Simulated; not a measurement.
# Ta2O5: normal modes

This session takes Ta2O5 and sets out to get the zone-centre phonons.

Method: DFT r2SCAN, scalar-relativistic, plane waves, PAW.

1 further run of the same task is left out (set aside as unsound or not needed). Runs told in other sessions of the task aren't counted.

## 1. The starting structure

The structure is orthorhombic, space group Cmmm (No. 65). Conventional cell: a = 3.838 Å, b = 13.034 Å, c = 3.858 Å, α = 90.00°, β = 90.00°, γ = 90.00°. Around Ta (site symmetry m2m) lie 6 O at 1.90 to 2.21 Å. O (site symmetry m2m) has 2 Ta at 1.93 Å in its first shell of neighbours. Around O (site symmetry m2m) lie 3 Ta at 1.99 to 2.21 Å. O (site symmetry mmm) has 2 Ta at 1.90 Å in its first shell of neighbours.

Structure file:

```cif
data_structure
_symmetry_space_group_name_H-M 'Cmmm'
_symmetry_Int_Tables_number 65
_cell_length_a 3.8379
_cell_length_b 13.0344
_cell_length_c 3.8579
_cell_angle_alpha 90.000
_cell_angle_beta 90.000
_cell_angle_gamma 90.000
_cell_volume 192.99
loop_
_atom_site_label
_atom_site_type_symbol
_atom_site_symmetry_multiplicity
_atom_site_Wyckoff_symbol
_atom_site_fract_x
_atom_site_fract_y
_atom_site_fract_z
_atom_site_occupancy
Ta1 Ta 4 i 0.50000 0.85433 0.00000 1
O1 O 4 j 0.50000 0.85060 0.50000 1
O2 O 4 i 0.00000 0.81493 0.00000 1
O3 O 2 b 0.50000 0.00000 0.00000 1
```

It goes back to an entry of the Materials Project, which need not be the stable form.

This cell was relaxed beforehand with the same method: volume 13.78 Å³/atom, gap on the mesh 2.69 eV.

## 2. The reference: the undisturbed cell on the scan's mesh

Input file input.yaml:

```yaml
crystal:
  lattice:
    - [3.8377679959, 0.0, -0.0303382739]
    - [0.0, 3.8579101176, 0.0]
    - [-1.868782301, 0.0, 6.5321541572]
  atoms:
    - { symbol: Ta, position: [0.6456676884, 0.0, 0.7914242706] }
    - { symbol: Ta, position: [0.3543323116, 0.0, 0.2085757294] }
    - { symbol: O, position: [0.6492941207, 0.5, 0.7988981407] }
    - { symbol: O, position: [0.3507058793, 0.5, 0.2011018593] }
    - { symbol: O, position: [0.1850583547, 0.0, 0.8702266246] }
    - { symbol: O, position: [0.8149416453, 0.0, 0.1297733754] }
    - { symbol: O, position: [0.5, 0.0, 0.5] }
basis:
  ecutwfc: 500
kpoints:
  mp_grid: { grid: [6, 6, 4] }
hamiltonian:
  xc: r2scan
scf:
  occupations: { method: gaussian, width: 0.05 }
output:
  forces: true
  stress: true
  eigenvalues: true
  write_density: true
  write_potential: true
  elf: true
  volumetric_format: npy
```

Command:

```console
$ dft run input.yaml --threads 2 --pin off --max-ram 5120MiB --backend cpu --events-out ev --progress --plain --runs-dir out
```

Log:

```text
Warning: RAYON_NUM_THREADS=2 ignored (pool sized by the plan → 2); use --threads N
Engine: dft, x86_64-unknown-linux-gnu
Pseudopotentials: kind: paw
Pseudopotential: Ta, paw, valence charge 13, recommended cutoff 500 eV (meta_gga), Ta.paw
Pseudopotential: O, paw, valence charge 6, recommended cutoff 500 eV (meta_gga), O.paw
Functional definition: r2SCAN
  parameter k0 = 0.174
  parameter k1 = 0.065
  parameter a1 = 4.9479
  exchange = r2scan_x(k0 = k0, k1 = k1, a1 = a1)
  correlation = r2scan_c
Crystal: 7 atoms, lattice volume = 96.495 Å³
Basis set: ecut = 500 eV, 2447 PW (Γ), exchange–correlation on 120×120×200 points (64 copies of the dense FFT grid, shifted against one another)
Bands: 35, of which v1, the nominal top of the filled ones, is band 28 counted from 1 (27 counted from 0)
Symmetry: 4 space group operations
Space group: P2/m (ITA 10), of the structure as read, at distance tolerance 4.6e-5 Å
k-points: 56 of 144
Non-local potential: Ta, projectors of the file, l = 0: 3, l = 1: 2, l = 2: 2, l = 3: 1
Non-local potential: O, projectors of the file, l = 0: 2, l = 1: 2, l = 2: 1
PAW form: soft (Blöchl's): semilocal exchange-correlation on the pseudo side does not see the compensation charge
PAW frozen core: Ta, regenerated for the run's functional (the file was generated under x = pbe(κ = 0.804, μ = 0.2195149727645171), c = pbe(β = 0.06672455060314922))
PAW frozen core: O, regenerated for the run's functional (the file was generated under x = pbe(κ = 0.804, μ = 0.2195149727645171), c = pbe(β = 0.06672455060314922))
PAW one-centre angular grid: Ta, 590 points (default); XC on 160 Gauss nodes
PAW one-centre angular grid: O, 302 points (default); XC on 160 Gauss nodes
Initial density: superposition of atomic densities (neutral atoms: chi_scale 0, normalization atom), corrected by the library's trained network
Initial wavefunctions: pseudopotential atomic-orbital guess
Functional: x = r2scan, c = r2scan; τ floored in thin density (d = 2e-4 eV/Å³)
SCF iter   1: F=—  HF=-22740.007293 eV  |F-HF|=—  |Δ(HF+E_count)|=         —  Δρ=1.05e-2  dr2=1.23e-1  dr2_τ=4.68e-1  ethr=1.77e-3  ⟨swp⟩=6.0  Hψ=8173  notcnv=0  defer=1
preconditioner: auto → Resta (q_TF=auto, 2.492 Å⁻¹)  ε∞=4.7  [insulator: Δε(μ)=2.897 eV  Ē_g=12.380 eV  σ=0.050 eV  W_gap=1.00  n_scr=26 (ndim 8)  ℏωp=23.9 eV  f_vac=0.156  D(μ)=0.00/eV (n_scr^D=0)  ε∞_Penn≈4.7]
SCF iter   2: F=—  HF=-22740.083845 eV  |F-HF|=—  |Δ(HF+E_count)|=   7.66e-2  Δρ=5.41e-3  dr2=1.21e-2  dr2_τ=6.42e-3  ethr=2.20e-4  ⟨swp⟩=2.0  Hψ=3825  notcnv=0  defer=83
SCF iter   3: F=—  HF=-22740.084521 eV  |F-HF|=—  |Δ(HF+E_count)|=   6.76e-4  Δρ=2.30e-3  dr2=3.44e-3  dr2_τ=3.82e-4  ethr=2.16e-5  ⟨swp⟩=2.1  Hψ=2992  notcnv=0  defer=83
SCF iter   4: F=—  HF=-22740.084602 eV  |F-HF|=—  |Δ(HF+E_count)|=   8.09e-5  Δρ=4.24e-4  dr2=1.37e-4  dr2_τ=2.49e-5  ethr=6.14e-6  ⟨swp⟩=3.0  Hψ=3594  notcnv=0  defer=83
SCF iter   5: F=—  HF=-22740.084615 eV  |F-HF|=—  |Δ(HF+E_count)|=   1.28e-5  Δρ=1.60e-4  dr2=2.81e-5  dr2_τ=2.98e-6  ethr=2.44e-7  ⟨swp⟩=2.0  Hψ=2996  notcnv=0  defer=83
SCF iter   6: F=—  HF=-22740.084623 eV  |F-HF|=—  |Δ(HF+E_count)|=   8.83e-6  Δρ=5.33e-5  dr2=3.91e-6  dr2_τ=2.04e-7  ethr=5.02e-8  ⟨swp⟩=2.0  Hψ=2604  notcnv=0  defer=83
SCF iter   7: F=—  HF=-22740.084625 eV  |F-HF|=—  |Δ(HF+E_count)|=   1.53e-6  Δρ=1.82e-5  dr2=3.57e-7  dr2_τ=2.62e-8  ethr=6.98e-9  ⟨swp⟩=2.0  Hψ=2859  notcnv=0  defer=83
SCF iter   8: F=—  HF=-22740.084625 eV  |F-HF|=—  |Δ(HF+E_count)|=   2.29e-7  Δρ=1.21e-5  dr2=1.36e-7  dr2_τ=1.43e-8  ethr=1.79e-10  ⟨swp⟩=14.8  Hψ=14555  notcnv=0
SCF iter   9: F=-22740.084625 eV  HF=-22740.084625 eV  |F-HF|=1.18e-8  |Δ(HF+E_count)|=   1.67e-8  Δρ=3.13e-6  dr2=1.13e-8  dr2_τ=8.26e-10  ethr=1.79e-10  ⟨swp⟩=9.1  Hψ=12173  notcnv=0
SCF 1 converged in 9 iterations: F = -22740.084625 eV  dr2 = 1.13e-8
SCF converged after 9 iterations
Free energy (F): -22740.084625 eV
Harris-Foulkes:  -22740.084625 eV  (|F-HF|=1.18e-8)
Internal energy: -22740.084625 eV  (E = F + TS)
E sigma→0 (E₀):  -22740.084625 eV
Fermi energy:    8.077825 eV
--- Per-component energies (eV) ---
  E_band       = -599.171300
  E_kinetic    = 1608.082722
  E_local      = -4419.051915  (includes V_loc(G=0)·N_el)
  E_nonlocal   = 265.794813
  E_hartree    = 1642.509935
  E_xc         = -773.268545
  E_vxc        = -968.468531  (∫ρ·V_xc dr)
  E_paw        = -17646.869570  (= ΣΔE_a)
  E_vpaw       = -426.781516  (= ΣTr[D̂ρ^β])
  E_aug_tail   = 0.005226  (compensation charges beyond the density's cutoff)
  E_vtau       = 56.227321  (kinetic-family band-sum trace: ∫τ·v_τ [+ j·A + Jᵃ·Aᵃ] dr)
  E_ewald      = -3415.615027
  E_core_change = -1.672265  (= ΣΔE_core)
  E_smearing   = -0.000000  (= −TS)
  E_closure    = -0.000000  (closes the sum)
  Σ components = -22740.084625   (vs F -22740.084625, Δ=0.00e0)
--- Forces (eV/Å), atoms counted from 1 ---
  atom   1  Ta     0.00011018     0.00000000    -0.00021086
  atom   2  Ta    -0.00011018     0.00000000     0.00021086
  atom   3  O      0.00001692     0.00000000     0.00074996
  atom   4  O     -0.00001692     0.00000000    -0.00074996
  atom   5  O     -0.00002128     0.00000000    -0.00083920
  atom   6  O      0.00002128     0.00000000     0.00083920
  atom   7  O      0.00000000     0.00000000     0.00000000
  max |Σ_I F_I| component: 1.08e-19 eV/Å
--- Stress (GPa, compression-positive) ---
        0.005853       0.000000       0.002596
        0.000000       0.001991       0.000000
        0.002601       0.000000       0.000691
  P = ⅓ Tr σ = 0.0028 GPa (0.028 kbar)
--- Band table (eV; the first three rows and the last of 56) ---
  k-point 0: bands = ["-62.8193", "-62.8105", "-28.9218", "-28.7177", "-28.6607", "-28.6589", "-28.5378", "-28.5175", "-12.7615", "-11.9937", "-11.3353", "-11.2771", "-11.2548", "1.5741", "1.6107", "1.7281", "3.4433", "3.5046", "4.1091", "4.2515", "4.5779", "4.9241", "5.2301", "5.6802", "5.7805", "5.9190", "6.1066", "6.1364", "9.4580", "9.8531", "10.0181", "11.5623", "11.5796", "12.5400", "13.1285"]
  k-point 1: bands = ["-62.8191", "-62.8108", "-28.8884", "-28.7195", "-28.6960", "-28.6570", "-28.5362", "-28.5191", "-12.6801", "-11.9995", "-11.4501", "-11.3146", "-11.1808", "0.8690", "1.6278", "2.5259", "3.4991", "3.7455", "4.0505", "4.0657", "4.4772", "4.9630", "5.3432", "5.7434", "5.7824", "5.8144", "6.0336", "6.0779", "9.4381", "9.8758", "9.9853", "11.4855", "11.6906", "12.9822", "13.0790"]
  k-point 2: bands = ["-62.8188", "-62.8110", "-28.8314", "-28.7550", "-28.7212", "-28.6553", "-28.5342", "-28.5210", "-12.5840", "-12.0087", "-11.5642", "-11.3116", "-11.1594", "0.6083", "1.5414", "3.0886", "3.5691", "3.8053", "3.9792", "4.1534", "4.1971", "5.0041", "5.5109", "5.6511", "5.7869", "5.8593", "5.9549", "5.9659", "9.4202", "9.8967", "9.9579", "11.4049", "11.7960", "12.9801", "13.0348"]
  k-point 55: bands = ["-62.8133", "-62.8128", "-28.9031", "-28.8695", "-28.7340", "-28.6793", "-28.6625", "-28.6586", "-11.6929", "-11.3023", "-11.0269", "-9.7725", "-9.7599", "0.7114", "0.8551", "1.0086", "1.0272", "1.5185", "1.6922", "1.8037", "2.8326", "3.0035", "3.2328", "4.2646", "4.7125", "6.0867", "6.6293", "6.7346", "10.4298", "12.2447", "12.8092", "13.4402", "13.6665", "13.9708", "14.2749"]
```

Run time: 9.2 s. Hardware: 2 threads of Intel Xeon 6975P-C (Granite Rapids), shared host; peak memory 0.7 GiB.

The maps below are laid out on this run's own conventional cell (a, b, c = 3.838, 13.034, 3.858 Å).

Density in a lattice plane of the grid's cell (edges 3.84 and 13.03 Å, at 0.000 of the third edge), which holds Ta and O.

Values in e/Å³, 12 rows by 6 columns:
```
0.86 4.23 4.23 0.86 4.33 4.33
0.15 1.17 1.17 0.16 0.08 0.08
0.33 5.14 5.14 0.33 0.03 0.03
0.16 1.17 1.17 0.15 0.08 0.08
0.86 4.23 4.23 0.86 4.33 4.33
0.22 0.59 0.59 0.22 0.59 0.59
0.86 4.33 4.33 0.86 4.23 4.23
0.16 0.08 0.08 0.15 1.17 1.17
0.33 0.03 0.03 0.33 5.14 5.14
0.15 0.08 0.08 0.16 1.17 1.17
0.86 4.33 4.33 0.86 4.23 4.23
0.22 0.59 0.59 0.22 0.59 0.59
```
Columns run along the first of these edges and rows up along the second, over one cell in 6 and 12 even steps from the bottom left corner. Atoms in the plane (fractional): Ta at (0.25, 0.60), Ta at (0.75, 0.10), Ta at (0.25, 0.90), Ta at (0.75, 0.40), O at (0.25, 0.06), O at (0.75, 0.56), O at (0.25, 0.44), O at (0.75, 0.94), O at (0.25, 0.75), O at (0.75, 0.25).

ELF in the same plane.

Values, 12 rows by 6 columns:
```
0.23 0.58 0.58 0.23 0.72 0.71
0.05 0.31 0.30 0.05 0.15 0.14
0.68 0.62 0.62 0.68 0.05 0.05
0.05 0.30 0.31 0.05 0.14 0.15
0.23 0.58 0.58 0.23 0.71 0.72
0.09 0.56 0.56 0.09 0.56 0.56
0.23 0.72 0.71 0.23 0.58 0.58
0.05 0.15 0.14 0.05 0.31 0.30
0.68 0.05 0.05 0.68 0.62 0.62
0.05 0.14 0.15 0.05 0.30 0.31
0.23 0.71 0.72 0.23 0.58 0.58
0.09 0.56 0.56 0.09 0.56 0.56
```
Columns run along the first of these edges and rows up along the second, over one cell in 6 and 12 even steps from the bottom left corner. Atoms in the plane (fractional): Ta at (0.25, 0.60), Ta at (0.75, 0.10), Ta at (0.25, 0.90), Ta at (0.75, 0.40), O at (0.25, 0.06), O at (0.75, 0.56), O at (0.25, 0.44), O at (0.75, 0.94), O at (0.25, 0.75), O at (0.75, 0.25).

Both are smooth fields of the valence electrons: close to the nuclei they are not physical.

Maxima of ELF outside the ion cores: 0.84 beside O, off the lines to its neighbours, 0.6 Å from O; 0.84 in the shell around O, 0.6 Å from O.

The reference gives a free energy of -22740.0846 eV, pressure 0.00 GPa, largest force 0.001 eV/Å and gap on the mesh 2.69 eV.

## 3. Harmonic modes of this cell

Changes to input.yaml since step 2:

```diff
@@ -22,8 +22,8 @@
 output:
-  forces: true
-  stress: true
   eigenvalues: true
-  write_density: true
-  write_potential: true
-  elf: true
-  volumetric_format: npy
+phonons:
+  method: fd
+  supercell: [1, 1, 1]
+  amplitude: 0.02
+  eigenvectors: true
+  dielectric: false
```

Command:

```console
$ dft run input.yaml --threads 2 --pin off --max-ram 5120MiB --backend cpu --events-out ev --progress --plain --runs-dir out
```

Log, shortened:

```text
Warning: RAYON_NUM_THREADS=2 ignored (pool sized by the plan → 2); use --threads N
[...]
[... 4 set-up lines as earlier in the session ...]
[...]
Crystal: 7 atoms, lattice volume = 96.495 Å³
Basis set: ecut = 500 eV, 2447 PW (Γ), exchange–correlation on 150×150×250 points (125 copies of the dense FFT grid, shifted against one another)
Bands: 35, of which v1, the nominal top of the filled ones, is band 28 counted from 1 (27 counted from 0)
[... 1 set-up line as earlier in the session ...]
k-points: 56 of 144
[...]
SCF iter   1: F=—  HF=-22740.007299 eV  |F-HF|=—  |Δ(HF+E_count)|=         —  Δρ=1.05e-2  dr2=1.23e-1  dr2_τ=4.68e-1  ethr=1.77e-3  ⟨swp⟩=6.0  Hψ=8173  notcnv=0  defer=1
[...]
Symmetry: 2 space group operations
[...]
  atom   5  O     -0.00002625     0.00000000    -0.00084059
  atom   6  O      0.00002625     0.00000000     0.00084059
  atom   7  O      0.00000000     0.00000000     0.00000000
[...]
--- Band table (eV; the first three rows and the last of 56) ---
[...]
--- Phonons: 14 displaced members + reference (amplitude 0.02 Å, Σ member SCF iterations 120) ---
  symmetry images taken by strict's conditions (phonons.symmetry_images: auto; settled by no image being taken that strict refuses)
  ASR residual: 1.988e-2 → 0.000e0 eV/Å²; symmetrization residual: 1.173e-2 eV/Å²
  largest component of a force at the reference: 8.4e-4 eV/Å
  ASR residual per site (eV/Å²): 1.99e-2 1.99e-2 1.58e-2 1.58e-2 1.33e-2 1.33e-2 8.79e-3
  Γ frequencies (cm⁻¹): -34.54 0.00 0.00 0.00 61.14 70.80 102.59 168.21 168.53 209.74 219.07 251.22 273.05 321.92 365.41 497.66 502.69 526.12 551.11 675.61 859.48
  density of states and harmonic sums: on the 17×16×10 q-mesh, interpolated from the force constants of a 1×1×1 supercell (no non-analytic term)
  largest difference from the sums on the solved wave vectors: F 4.50e-1 eV, S 7.08e-4 and C_V 2.58e-4 eV/K
[...]
```

Run time: 2.9 min. Hardware: 2 threads of Intel Xeon 6975P-C (Granite Rapids), shared host; peak memory 0.94 GiB.

The modes, lowest first (cm⁻¹, without the LO–TO term): 1: 35i, 2: 0, 3: 0, 4: 0, 5: 61, 6: 71, 7: 103, 8: 168, 9: 169, 10: 210, 11: 219, 12: 251, 13: 273, 14: 322, 15: 365, 16: 498, 17: 503, 18: 526, 19: 551, 20: 676, 21: 859. Three modes near zero are the rigid translations.

## 4. Summary of results

| quantity | value |
| --- | --- |
| modes | 21 from 35i to 859 cm⁻¹ |

What this shows: 1 mode is unstable at this geometry, the strongest at 35i cm⁻¹. Spin-orbit coupling is left out, which matters for the bands of Ta.
